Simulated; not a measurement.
# ZrS (Fm-3m): notebook

Aim: see how the results for ZrS move with the level of theory and the settings. Levels: PBEsol, revPBE+D4. Tasks: single point, relaxation of cell and atoms.

Program: an electronic-structure code. These are calculated values, not measurements. Logs are shortened: lines on timing, memory, paths and dates and some standing lists are left out, and cuts for length are marked.

## 1. Starting point

The structure is cubic, space group Fm-3m (No. 225). Conventional cell: a = 5.250 Å, b = 5.250 Å, c = 5.250 Å, α = 90.00°, β = 90.00°, γ = 90.00°. Zr (site symmetry m-3m) is surrounded by 6 S at 2.62 Å. S (site symmetry m-3m) is surrounded by 6 Zr at 2.62 Å.

## 2. Single point, PBEsol

input.yaml

```yaml
crystal:
  lattice:
    - [0.0, 2.625, 2.625]
    - [2.625, 0.0, 2.625]
    - [2.625, 2.625, 0.0]
  atoms:
    - { symbol: Zr, position: [0.0, 0.0, 0.0] }
    - { symbol: S, position: [0.5, 0.5, 0.5] }
kpoints:
  mp_grid: { grid: [9, 9, 9] }
scf:
  occupations: { method: gaussian, width: 0.05 }
hamiltonian:
  xc: pbesol
  pseudopotentials: { kind: all_electron, lapw: { basis_error: 0.001 } }
output:
  forces: true
  stress: true
  eigenvalues: true
```

Potentials or basis: all-electron LAPW, scalar-relativistic.

Started as:

```bash
> dft run input.yaml --threads 1 --pin off --max-ram 3072MiB --backend cpu --events-out ev --progress --plain --runs-dir out
```

What it wrote:

```text
Warning: RAYON_NUM_THREADS=1 ignored (pool sized by the plan → 1); use --threads N
LAPW: plane waves up to 7.453 Å⁻¹, error target 1.0e-3 eV per atom; small_component_spin mean_spin; S in spheres of 1.186 Å, 14 of its electrons in bands, Dirac shells []; Zr in spheres of 1.439 Å, 28 of its electrons in bands, Dirac shells [] (how accurate: hamiltonian.pseudopotentials.lapw.basis_error, Limitations)
Engine: dft, aarch64-unknown-linux-gnu
Pseudopotentials: kind: all_electron
Pseudopotential: Zr, LAPW, valence charge 28, lapw/all_electron/scalar/gaussian/Zr, Koelling and Harmon's equation, gaussian nucleus
Pseudopotential: S, LAPW, valence charge 14, lapw/all_electron/scalar/gaussian/S, Koelling and Harmon's equation, gaussian nucleus
Functional definition: PBEsol
  exchange = pbesol_x
  correlation = pbesol_c
Crystal: 2 atoms, lattice volume = 36.176 Å³
Basis set: ecut = 211.64513142675656 eV, 259 PW (Γ), exchange–correlation at level 2
Bands: 26, of which v1, the nominal top of the filled ones, is band 21 counted from 1 (20 counted from 0)
Symmetry: 48 space group operations
Space group: Fm-3m (ITA 225), of the structure as read, at distance tolerance 3.3e-5 Å
k-points: 35 of 729
Non-local potential: Zr, projectors of the file, none
Non-local potential: S, projectors of the file, none
Initial density: superposition of atomic densities (chi_scale 0.1, normalization cell, long waves kept (reshape's long-wave potential 0.00 eV rms))
Initial wavefunctions: plane waves of lowest kinetic energy (no species holds an atomic orbital)
Functional: x = pbesol(κ = 0.804, μ = 0.12345679012345678), c = pbesol(β = 0.046)
iter 1 solved again at ethr=8.78e-4 eV; its pass at ethr=1.00e-1 eV (dr2=3.69e-1 eV) is discarded
SCF iter   1: F=—  HF=-108720.619753 eV  |F-HF|=—  |Δ(HF+E_count)|=         —  Δρ=2.39e-2  dr2=3.69e-1  ethr=8.78e-4  ⟨swp⟩=2.1  Hψ=5804  notcnv=0
preconditioner: auto → none  [insulator: Δε(μ)=0.123 eV  Ē_g=9.606 eV  σ=0.050 eV  W_gap=0.68  n_scr=14 (ndim 8)  ℏωp=19.5 eV  f_vac=0.000  D(μ)=1.47/eV (n_scr^D=14)  ε∞_Penn≈5.1]
iter 2 solved again at ethr=4.45e-5 eV; its pass at ethr=8.78e-4 eV (dr2=1.87e-2 eV) is discarded
SCF iter   2: F=—  HF=-108720.504978 eV  |F-HF|=—  |Δ(HF+E_count)|=   1.15e-1  Δρ=6.86e-3  dr2=1.88e-2  ethr=4.45e-5  ⟨swp⟩=2.0  Hψ=4822  notcnv=0
SCF iter   3: F=—  HF=-108720.481401 eV  |F-HF|=—  |Δ(HF+E_count)|=   2.36e-2  Δρ=3.52e-3  dr2=5.92e-3  ethr=4.45e-5  ⟨swp⟩=2.4  Hψ=2904  notcnv=0
SCF iter   4: F=—  HF=-108720.480706 eV  |F-HF|=—  |Δ(HF+E_count)|=         —  Δρ=3.88e-4  dr2=4.40e-5  ethr=1.41e-5  ⟨swp⟩=2.0  Hψ=2744  notcnv=0
the basis was enlarged: its passes take 217.0 KiB over the memory plan, 1 of 1 planned eigensolver slots
SCF iter   5: F=—  HF=-108720.480711 eV  |F-HF|=—  |Δ(HF+E_count)|=   5.55e-6  Δρ=3.50e-5  dr2=3.08e-7  ethr=1.05e-7  ⟨swp⟩=2.0  Hψ=2745  notcnv=0
SCF iter   6: F=-108720.480712 eV  HF=-108720.480712 eV  |F-HF|=1.05e-8  |Δ(HF+E_count)|=   4.21e-7  Δρ=5.40e-6  dr2=5.70e-9  ethr=7.34e-10  ⟨swp⟩=2.3  Hψ=2754  notcnv=0
SCF 1 converged in 6 iterations: F = -108720.480712 eV  dr2 = 5.70e-9
SCF converged after 6 iterations
Free energy (F): -108720.480712 eV
Harris-Foulkes:  -108720.480712 eV  (|F-HF|=1.05e-8)
Internal energy: -108720.478875 eV  (E = F + TS)
E sigma→0 (E₀):  -108720.479793 eV
Entropy (-TS):   -0.001837 eV (-0.919 meV/atom)
Fermi energy:    16.031717 eV
--- Per-component energies (eV) ---
  E_band       = -4560.909832
  E_kinetic    = 111972.515252
  E_xc         = -3737.575126
  E_electrostatic = -216955.419000  (all electrons and nuclei)
  E_smearing   = -0.001837  (= −TS)
  E_closure    = 0.000000  (closes the sum)
  E_atoms      = -108705.247569  (free atoms, spherical and without spin; not in F)
  Σ components = -108720.480712   (vs F -108720.480712, Δ=0.00e0)
  Basis errors (estimates in eV, not in F): energy 3.4e-4 per atom: plane waves 3.1e-4 (1.8e-4 summed), levels above the bands 0.0e0, relativity 6.4e-9, radial functions 3.2e-5, core shells 3.1e-7; eigenvalues (radial functions only) 2.0e-6; not estimated: angular momenta, meshes, grids; target (lapw.basis_error) 1.0e-3; muffin-tin radii S 1.186 Å, Zr 1.439 Å
--- Forces (eV/Å), atoms counted from 1 ---
  atom   1  Zr    -0.00000000     0.00000000     0.00000000
  atom   2  S      0.00000000    -0.00000000    -0.00000000
  max |Σ_I F_I| component: 1.18e-30 eV/Å
--- Stress (GPa, compression-positive) ---
       -6.483066       0.000000      -0.000000
        0.000000      -6.483066       0.000000
       -0.000000       0.000000      -6.483066
  P = ⅓ Tr σ = -6.4831 GPa (-64.831 kbar)
--- Band table (eV; the first three rows and the last of 35) ---
  k-point 0: bands = ["-296.4976", "-296.4976", "-296.4976", "-190.9003", "-153.9288", "-153.9288", "-153.9162", "-153.9162", "-153.9162", "-135.9549", "-135.9549", "-135.9549", "-33.8143", "-11.8052", "-11.8052", "-11.8052", "0.2647", "12.5766", "12.5766", "12.5766", "14.7164", "14.7164", "14.7164", "15.3853", "15.3853", "17.8740"]
  k-point 1: bands = ["-296.4976", "-296.4976", "-296.4976", "-190.9003", "-153.9288", "-153.9288", "-153.9162", "-153.9162", "-153.9162", "-135.9549", "-135.9549", "-135.9549", "-33.8112", "-11.8477", "-11.8088", "-11.8088", "0.4202", "11.7181", "12.0237", "12.0237", "14.9768", "14.9768", "15.0171", "16.1593", "16.1593", "18.5675"]
  k-point 2: bands = ["-296.4976", "-296.4976", "-296.4976", "-190.9003", "-153.9288", "-153.9288", "-153.9162", "-153.9162", "-153.9162", "-135.9549", "-135.9549", "-135.9549", "-33.8035", "-11.9532", "-11.8180", "-11.8180", "0.8370", "10.2477", "11.1657", "11.1657", "15.4529", "15.6116", "15.6116", "17.7722", "17.7722", "19.9228"]
  k-point 34: bands = ["-296.4976", "-296.4976", "-296.4976", "-190.9003", "-153.9288", "-153.9288", "-153.9162", "-153.9162", "-153.9162", "-135.9549", "-135.9549", "-135.9549", "-33.7804", "-12.0215", "-11.9781", "-11.9157", "1.4339", "9.6935", "10.2760", "10.2935", "15.6503", "16.5851", "17.8472", "18.4134", "18.7084", "22.8749"]
```

Wall time 6.2 s (1 thread of Arm Neoverse V1, shared host); peak memory 0.27 GiB.

What came out:

* Free energy: -108720.4807 eV
* Pressure: -6.5 GPa
* Band gap on the k mesh: none (metal or under the smearing width)

Levels at points of the mesh, in eV from the Fermi level:
```csv
k point,band 17,band 18,band 19,band 20,band 21,band 22,band 23,band 24,band 25,band 26
"(0.00, 0.00, 0.00)",-15.77,-3.46,-3.46,-3.46,-1.32,-1.32,-1.32,-0.65,-0.65,1.84
```

## 3. Relaxation of cell and atoms, revPBE+D4

input.yaml, as its differences from that of step 2:

```diff
@@ -11,5 +11,6 @@
 scf:
-  occupations: { method: gaussian, width: 0.05 }
+  occupations: { method: fermi_dirac, width: 0.05 }
 hamiltonian:
-  xc: pbesol
+  xc: revpbe
+  dispersion: d4
   pseudopotentials: { kind: all_electron, lapw: { basis_error: 0.001 } }
@@ -18,2 +19,5 @@
   stress: true
-  eigenvalues: true
+relax:
+  f_tol: 0.01
+  max_steps: 60
+  cell: {}
```

Potentials or basis: all-electron LAPW, scalar-relativistic.

Started as:

```bash
> dft run input.yaml --threads 1 --pin off --max-ram 3072MiB --backend cpu --events-out ev --progress --plain --runs-dir out
```

What it wrote:

```text
Warning: RAYON_NUM_THREADS=1 ignored (pool sized by the plan → 1); use --threads N
The last accepted step is kept in <dir> (removed where the run ends without a failure and the disk answers)
LAPW: plane waves up to 7.669 Å⁻¹, error target 1.0e-3 eV per atom; small_component_spin mean_spin; S in spheres of 1.148 Å, 14 of its electrons in bands, Dirac shells []; Zr in spheres of 1.398 Å, 28 of its electrons in bands, Dirac shells [] (how accurate: hamiltonian.pseudopotentials.lapw.basis_error, Limitations)
[... 4 set-up lines as earlier in the session ...]
Functional definition: revPBE
  parameter kappa = 1.245
  parameter beta = 0.06672455060314922
  exchange = pbe_x(kappa = kappa, mu = beta*pi^2/3)
  correlation = pbe_c(beta = beta)
Crystal: 2 atoms, lattice volume = 36.176 Å³
Basis set: ecut = 224.1036978162846 eV, 283 PW (Γ), exchange–correlation at level 2
Bands: 26, of which v1, the nominal top of the filled ones, is band 21 counted from 1 (20 counted from 0)
[... 2 set-up lines as earlier in the session ...]
k-points: 35 of 729
[... 4 set-up lines as earlier in the session ...]
Functional: x = revpbe(κ = 1.245, μ = 0.2195149727645171), c = pbe(β = 0.06672455060314922)
iter 1 solved again at ethr=1.06e-3 eV; its pass at ethr=1.00e-1 eV (dr2=4.46e-1 eV) is discarded
SCF iter   1: F=—  HF=-108801.051215 eV  |F-HF|=—  |Δ(HF+E_count)|=         —  Δρ=2.60e-2  dr2=4.47e-1  ethr=1.06e-3  ⟨swp⟩=2.0  Hψ=5799  notcnv=0
preconditioner: auto → Kerker (q_TF=auto, 2.797 Å⁻¹)  [metal: Δε(μ)=0.118 eV  Ē_g=9.664 eV  σ=0.050 eV  W_gap=0.48  n_scr=14 (ndim 8)  ℏωp=19.5 eV  f_vac=0.000  D(μ)=1.43/eV (n_scr^D=14)]
SCF iter   2: F=—  HF=-108800.919447 eV  |F-HF|=—  |Δ(HF+E_count)|=   1.32e-1  Δρ=1.33e-2  dr2=1.18e-1  ethr=1.06e-3  ⟨swp⟩=2.0  Hψ=2890  notcnv=0
SCF iter   3: F=—  HF=-108800.910997 eV  |F-HF|=—  |Δ(HF+E_count)|=   8.45e-3  Δρ=8.09e-3  dr2=4.50e-2  ethr=2.81e-4  ⟨swp⟩=2.0  Hψ=2697  notcnv=0
iter 4 solved again at ethr=1.37e-6 eV; its pass at ethr=1.07e-4 eV (dr2=5.76e-4 eV) is discarded
[... 43 lines left out ...]
relax step   4: F+E_penalty+E_count = -108800.93633662 eV  Δ(F+E_penalty+E_count) = -5.846e-5 eV  max|allowed force component| = 7.313e-31 eV/Å  Δτ_max = 0.0000 Å  P = -0.004 GPa  Ω = 34.658 Å³  (2 SCF iters, accepted)
iter 1 solved again at ethr=6.35e-11 eV; its pass at ethr=1.00e-1 eV (dr2=2.67e-8 eV) is discarded
SCF iter   1: F=—  HF=-108800.936332 eV  |F-HF|=—  |Δ(HF+E_count)|=         —  Δρ=7.50e-6  dr2=2.56e-8  ethr=6.35e-11  ⟨swp⟩=3.2  Hψ=4738  notcnv=0
SCF iter   2: F=-108800.936335 eV  HF=-108800.936335 eV  |F-HF|=2.81e-9  |Δ(HF+E_count)|=   3.12e-6  Δρ=5.03e-6  dr2=1.17e-8  ethr=6.10e-11  ⟨swp⟩=3.0  Hψ=3035  notcnv=0
SCF 5 converged in 2 iterations: F = -108800.936335 eV  dr2 = 1.17e-8
relax step   5: F+E_penalty+E_count = -108800.93633547 eV  Δ(F+E_penalty+E_count) = +1.143e-6 eV  max|allowed force component| = 1.101e-30 eV/Å  Δτ_max = 0.0000 Å  P = -0.004 GPa  Ω = 34.658 Å³  stress off target by 3.66e-3 GPa  SCF on the basis re-selected at this cell (its energy is not comparable with the rows above)  (2 SCF iters)
basis re-selected at this cell: Δ(F+E_penalty+E_count) = +1.143e-6 eV, ΔP = +0.001 GPa vs the last step (what re-selecting the basis moved, after the strain that the cell walked since its last selection, with what the two solves' SCF thresholds leave and, on support functions, any second-order correction that the steps lacked; it is no measure of the basis error at this ecutwfc). This SCF's stress stands 3.66e-3 GPa from its target on what of the cell is left free (relax.cell.stress_tol is 5.00e-2 GPa) and its largest allowed force component is 1.10e-30 eV/Å (relax.f_tol is 1.00e-2 eV/Å): within both
SCF converged after 2 iterations
Free energy (F): -108800.936335 eV
Harris-Foulkes:  -108800.936335 eV  (|F-HF|=2.81e-9)
Internal energy: -108800.925244 eV  (E = F + TS)
E sigma→0 (E₀):  -108800.930790 eV
Entropy (-TS):   -0.011091 eV (-5.546 meV/atom)
Fermi energy:    17.007547 eV
--- Per-component energies (eV) ---
  E_band       = -4524.465061
  E_kinetic    = 112073.088809
  E_xc         = -3819.840689
  E_electrostatic = -217053.018575  (all electrons and nuclei)
  E_disp       = -1.154790  (pairwise vdW)
  E_smearing   = -0.011091  (= −TS)
  E_closure    = 0.000000  (closes the sum)
  E_atoms      = -108786.350410  (free atoms, spherical and without spin; not in F)
  Σ components = -108800.936335   (vs F -108800.936335, Δ=0.00e0)
  Basis errors (estimates in eV, not in F): energy 3.7e-4 per atom: plane waves 3.3e-4 (1.9e-4 summed), levels above the bands 2.9e-23, relativity 2.2e-8, radial functions 4.0e-5, core shells 1.0e-6; eigenvalues (radial functions only) 1.1e-6; not estimated: angular momenta, meshes, grids; target (lapw.basis_error) 1.0e-3; muffin-tin radii S 1.132 Å, Zr 1.379 Å
--- Forces (eV/Å), atoms counted from 1 ---
  atom   1  Zr    -0.00000000     0.00000000    -0.00000000
  atom   2  S      0.00000000    -0.00000000    -0.00000000
  max |Σ_I F_I| component: 2.14e-30 eV/Å
--- Stress (GPa, compression-positive) ---
       -0.003662      -0.000000      -0.000000
       -0.000000      -0.003662      -0.000000
       -0.000000      -0.000000      -0.003662
  P = ⅓ Tr σ = -0.0037 GPa (-0.037 kbar)
--- Relaxed structure (4 steps of the walk, 4 accepted, 1 SCFs on fresh bases) ---
  F+E_penalty+E_count = -108800.93633547 eV   max|allowed force component| = 1.101e-30 eV/Å   (the final SCF, on the basis selected at the relaxed cell)
  cell:  # Å, volume = 34.6584 Å³
    - [-6.846906185781328e-34, 2.587772619899799, 2.587772619899799]
    - [2.587772619899799, -9.649360770718145e-34, 2.587772619899799]
    - [2.587772619899799, 2.587772619899799, 2.8024546180925747e-34]
  atoms:
    - { symbol: Zr, position: [-8.406837058831916e-36, 2.6749027005377015e-35, 2.674902700537676e-35] }
    - { symbol: S, position: [0.5, 0.5, 0.5] }
```

Wall time 21 s (1 thread of Arm Neoverse V1, shared host); peak memory 0.29 GiB.

Results:

```
Free energy                            : -108800.9363 eV
Relaxed volume                         : 17.33 Å³/atom
Relaxed cell                           : a = 3.660 Å, b = 3.660 Å, c = 3.660 Å, α = 60.00°, β = 60.00°, γ = 60.00°
Space group after relaxing (to 0.05 Å) : Fm-3m (No. 225)
Energy gained by relaxing              : 13.6 meV/atom
Ionic steps                            : 5
Pressure after relaxing                : 0.0 GPa
```

The path:
```tsv
step	energy change (eV)	largest force (eV/Å)	volume (Å³)
1	0.0000	0.0000	36.18
2	-0.0171	0.0000	33.79
3	-0.0272	0.0000	34.73
4	-0.0272	0.0000	34.66
5	-0.0272	0.0000	34.66
```

Final structure:
```xyz
2
Lattice="0.0000 2.5878 2.5878 2.5878 0.0000 2.5878 2.5878 2.5878 0.0000" Properties=species:S:1:pos:R:3 pbc="T T T"
Zr    0.0000    0.0000    0.0000
S     2.5878    2.5878    2.5878
```
